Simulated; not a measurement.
Input of a run:

input.yaml

```yaml
crystal:
  lattice:
    - [0.0, 2.43, 2.43]
    - [2.43, 0.0, 2.43]
    - [2.43, 2.43, 0.0]
  atoms:
    - { symbol: Yb, position: [0.0, 0.0, 0.0], spin: 1.0 }
    - { symbol: O, position: [0.5, 0.5, 0.5] }
hamiltonian:
  xc: pbe
  pseudopotentials: { kind: paw }
magnetization:
  spin_polarized: true
kpoints:
  mp_grid: { grid: [9, 9, 9] }
scf:
  occupations: { method: fermi_dirac, width: 0.05 }
output:
  forces: true
  stress: true
  eigenvalues: true
```

Potentials or basis: built-in PAW.

Launch:

```bash
$ dft run input.yaml --threads 2 --pin off --max-ram 5120MiB --backend cpu --events-out ev --progress --plain --runs-dir out
```

(1) Predict the band gap on the k mesh.

(2) Predict the absolute moment.

(3) Predict the pressure.

(4) What does it give for the net moment?

Results:

(1) none (metal or under the smearing width).

(2) 0.00 μB per cell.

(3) -2.8 GPa.

(4) 0.00 μB per cell.

Caveat: the pressure holds a Pulay correction of +0.5 GPa for the finite cutoff; spin-orbit coupling is left out, which moves the levels of the heavy elements; without U or exact exchange the f levels are misplaced, which can shift volumes; the starting moments weren't kept.

Timing: the PBE single point behind this (2 atoms in its input) needed 1.9 s of wall time on 2 threads of Arm Neoverse V2, with a peak memory of 0.31 GiB. The host was shared with other jobs. The program was a development build.
